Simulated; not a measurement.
Input file:

```yaml
crystal:
  lattice:
    - [3.8031347584, 0.0, 0.0]
    - [0.0, 3.8031347584, 0.0]
    - [0.0, 0.0, 3.8031347584]
  atoms:
    - { symbol: "Y", position: [0.5, 0.5, 0.5] }
    - { symbol: Mg, position: [0.0, 0.0, 0.0] }
basis:
  ecutwfc: 420
kpoints:
  mp_grid: { grid: [12, 12, 12] }
hamiltonian:
  xc: pbesol
scf:
  occupations: { method: gaussian, width: 0.1 }
output:
  forces: true
  stress: true
  eigenvalues: true
relax:
  adjacent_minimum: "off"
  f_tol: 0.005
  max_steps: 50
  cell: { stress_tol: 0.05 }
```

Launched with
```bash
dft run input.yaml --threads 1 --pin off --max-ram 2560MiB --backend cpu --events-out ev --progress --plain --runs-dir out
```

Method: DFT PBEsol, scalar-relativistic, plane waves, PAW.

Abridged output (iterations and final results):

```
SCF iter   1: F=—  HF=-5707.331058 eV  |F-HF|=—  |Δ(HF+E_count)|=         —  Δρ=2.10e-3  dr2=1.07e-3  ethr=1.77e-3  ⟨swp⟩=5.3  Hψ=5882  notcnv=0
SCF iter   2: F=—  HF=-5707.329578 eV  |F-HF|=—  |Δ(HF+E_count)|=   1.48e-3  Δρ=1.05e-3  dr2=3.21e-4  ethr=5.09e-6  ⟨swp⟩=2.3  Hψ=2823  notcnv=0
SCF iter   3: F=—  HF=-5707.329528 eV  |F-HF|=—  |Δ(HF+E_count)|=   4.98e-5  Δρ=1.92e-4  dr2=1.97e-5  ethr=1.53e-6  ⟨swp⟩=2.0  Hψ=2072  notcnv=0
SCF iter   4: F=—  HF=-5707.329503 eV  |F-HF|=—  |Δ(HF+E_count)|=   2.54e-5  Δρ=8.14e-5  dr2=7.16e-6  ethr=9.36e-8  ⟨swp⟩=2.0  Hψ=2075  notcnv=0
SCF iter   5: F=-5707.329500 eV  HF=-5707.329500 eV  |F-HF|=1.76e-8  |Δ(HF+E_count)|=   2.25e-6  Δρ=1.02e-5  dr2=4.02e-8  ethr=3.41e-8  ⟨swp⟩=2.1  Hψ=1536  notcnv=0
SCF iter   6: F=-5707.329500 eV  HF=-5707.329500 eV  |F-HF|=1.65e-9  |Δ(HF+E_count)|=   9.72e-9  Δρ=3.48e-6  dr2=3.25e-9  ethr=1.91e-10  ⟨swp⟩=2.8  Hψ=4653  notcnv=0
SCF 1 converged in 6 iterations: F = -5707.329500 eV  dr2 = 3.25e-9
relax step   1: F+E_penalty+E_count = -5707.32950029 eV  Δ(F+E_penalty+E_count) = +0.000e0 eV  max|allowed force component| = 2.210e-30 eV/Å  Δτ_max = 0.0000 Å  P = -1.433 GPa  Ω = 55.008 Å³  (6 SCF iters, dr2 threshold 1.00e-7 eV, accepted)
Crystal: 2 atoms, lattice volume = 53.169 Å³
Basis set: ecut = 420 eV, 1021 PW (Γ), exchange–correlation on 54×54×54 points (8 copies of the dense FFT grid, shifted against one another)
Initial density: handed on by an earlier stage of this run
Initial wavefunctions: those handed on with the density
SCF iter   1: F=—  HF=-5707.338375 eV  |F-HF|=—  |Δ(HF+E_count)|=         —  Δρ=6.27e-4  dr2=3.85e-4  ethr=1.82e-6  ⟨swp⟩=2.0  Hψ=7759  notcnv=0
SCF iter   2: F=—  HF=-5707.338236 eV  |F-HF|=—  |Δ(HF+E_count)|=   1.39e-4  Δρ=2.50e-4  dr2=2.50e-5  ethr=1.82e-6  ⟨swp⟩=2.0  Hψ=1487  notcnv=0
SCF iter   3: F=—  HF=-5707.338196 eV  |F-HF|=—  |Δ(HF+E_count)|=   3.97e-5  Δρ=9.71e-5  dr2=3.70e-6  ethr=1.19e-7  ⟨swp⟩=2.0  Hψ=2047  notcnv=0
SCF iter   4: F=-5707.338196 eV  HF=-5707.338196 eV  |F-HF|=1.55e-8  |Δ(HF+E_count)|=   7.24e-7  Δρ=1.22e-5  dr2=5.72e-8  ethr=9.52e-10  ⟨swp⟩=3.3  Hψ=5290  notcnv=0
SCF 2 converged in 4 iterations: F = -5707.338196 eV  dr2 = 5.72e-8
relax step   2: F+E_penalty+E_count = -5707.33819563 eV  Δ(F+E_penalty+E_count) = -8.695e-3 eV  max|allowed force component| = 3.686e-30 eV/Å  Δτ_max = 0.0000 Å  P = -0.043 GPa  Ω = 53.169 Å³  energy of the carried Pulay correction = +2.770e-5 eV  (4 SCF iters, dr2 threshold 2.00e-7 eV, accepted)
Initial wavefunctions: pseudopotential atomic-orbital guess (no wavefunctions were taken with the density)
SCF iter   1: F=—  HF=-5707.338197 eV  |F-HF|=—  |Δ(HF+E_count)|=         —  Δρ=1.45e-5  dr2=5.79e-8  ethr=4.95e-8  ⟨swp⟩=3.3  Hψ=9580  notcnv=0
SCF iter   2: F=—  HF=-5707.338166 eV  |F-HF|=—  |Δ(HF+E_count)|=   3.11e-5  Δρ=7.15e-6  dr2=1.15e-8  ethr=2.76e-10  ⟨swp⟩=2.3  Hψ=1988  notcnv=0
SCF iter   3: F=—  HF=-5707.338166 eV  |F-HF|=—  |Δ(HF+E_count)|=   1.04e-8  Δρ=1.58e-6  dr2=1.68e-9  ethr=5.49e-11  ⟨swp⟩=2.0  Hψ=1770  notcnv=0
SCF iter   4: F=—  HF=-5707.338166 eV  |F-HF|=—  |Δ(HF+E_count)|=  3.72e-10  Δρ=3.03e-7  dr2=3.12e-11  ethr=8.00e-12  ⟨swp⟩=2.0  Hψ=1691  notcnv=0
SCF iter   5: F=-5707.338166 eV  HF=-5707.338166 eV  |F-HF|=5.46e-12  |Δ(HF+E_count)|=  3.64e-12  Δρ=1.14e-7  dr2=4.88e-12  ethr=1.00e-12  ⟨swp⟩=5.5  Hψ=4883  notcnv=0
SCF 3 converged in 5 iterations: F = -5707.338166 eV  dr2 = 4.88e-12
SCF converged after 5 iterations
Free energy (F): -5707.338166 eV
Harris-Foulkes:  -5707.338166 eV  (|F-HF|=5.46e-12)
Internal energy: -5707.324439 eV  (E = F + TS)
E sigma→0 (E₀):  -5707.331302 eV
Entropy (-TS):   -0.013727 eV (-6.863 meV/atom)
Fermi energy:    8.066418 eV
--- Per-component energies (eV) ---
  E_band       = -461.099407
  E_kinetic    = 379.770764
  E_local      = -2211.914392  (includes V_loc(G=0)·N_el)
  E_nonlocal   = 147.928395
  E_hartree    = 769.210764
  E_xc         = -199.767823
  E_vxc        = -234.533162  (∫ρ·V_xc dr)
  E_paw        = -3054.357571  (= ΣΔE_a)
  E_vpaw       = -80.772464  (= ΣTr[D̂ρ^β])
  E_aug_tail   = 0.000002  (compensation charges beyond the density's cutoff)
  E_ewald      = -1538.402212
  E_core_change = 0.207635  (= ΣΔE_core)
  E_smearing   = -0.013727  (= −TS)
--- Forces (eV/Å), atoms counted from 1 ---
  atom   1  Y      0.00000000     0.00000000     0.00000000
  atom   2  Mg     0.00000000     0.00000000     0.00000000
--- Stress (GPa, compression-positive) ---
       -0.042888       0.000000       0.000000
        0.000000      -0.042888       0.000000
        0.000000       0.000000      -0.042888
  P = ⅓ Tr σ = -0.0429 GPa (-0.429 kbar)
--- Band table (eV; the first three rows and the last of 84) ---
  k-point 0: bands = ["-66.7667", "-34.5762", "-33.7093", "-33.7093", "-33.7093", "-14.5098", "-14.5098", "-14.5098", "2.3944", "7.7954", "7.7954", "11.6760", "11.6760", "11.6760", "12.8401"]
  k-point 1: bands = ["-66.7667", "-34.5755", "-33.7094", "-33.7093", "-33.7093", "-14.5239", "-14.5086", "-14.5086", "2.4852", "7.7881", "7.8376", "11.3486", "11.3486", "11.6940", "12.5680"]
  k-point 2: bands = ["-66.7667", "-34.5735", "-33.7095", "-33.7093", "-33.7093", "-14.5622", "-14.5053", "-14.5053", "2.7521", "7.6986", "7.9585", "10.8103", "10.8103", "11.7442", "12.1077"]
  k-point 83: bands = ["-66.7665", "-34.5401", "-33.7114", "-33.7114", "-33.7114", "-14.6627", "-14.6627", "-14.6627", "6.8040", "6.8040", "6.8040", "10.1108", "11.5154", "11.5154", "11.5154"]
--- Relaxed structure (2 steps of the walk, 2 accepted, 1 SCFs on fresh bases) ---
  F+E_penalty+E_count = -5707.33816568 eV   max|allowed force component| = 1.298e-30 eV/Å   (the final SCF, on the basis selected at the relaxed cell)
  cell:  # Å, volume = 53.1695 Å³
    - [3.76028574, 0.0, 0.0]
    - [0.0, 3.76028574, 0.0]
    - [0.0, 0.0, 3.76028574]
  atoms:
    - { symbol: Y, position: [0.5, 0.5, 0.5] }
    - { symbol: Mg, position: [0.0, 0.0, 0.0] }
```

The relaxation met its thresholds.

Time: 12 s on 1 thread of Arm Neoverse V1 (shared host), peak memory 0.36 GiB.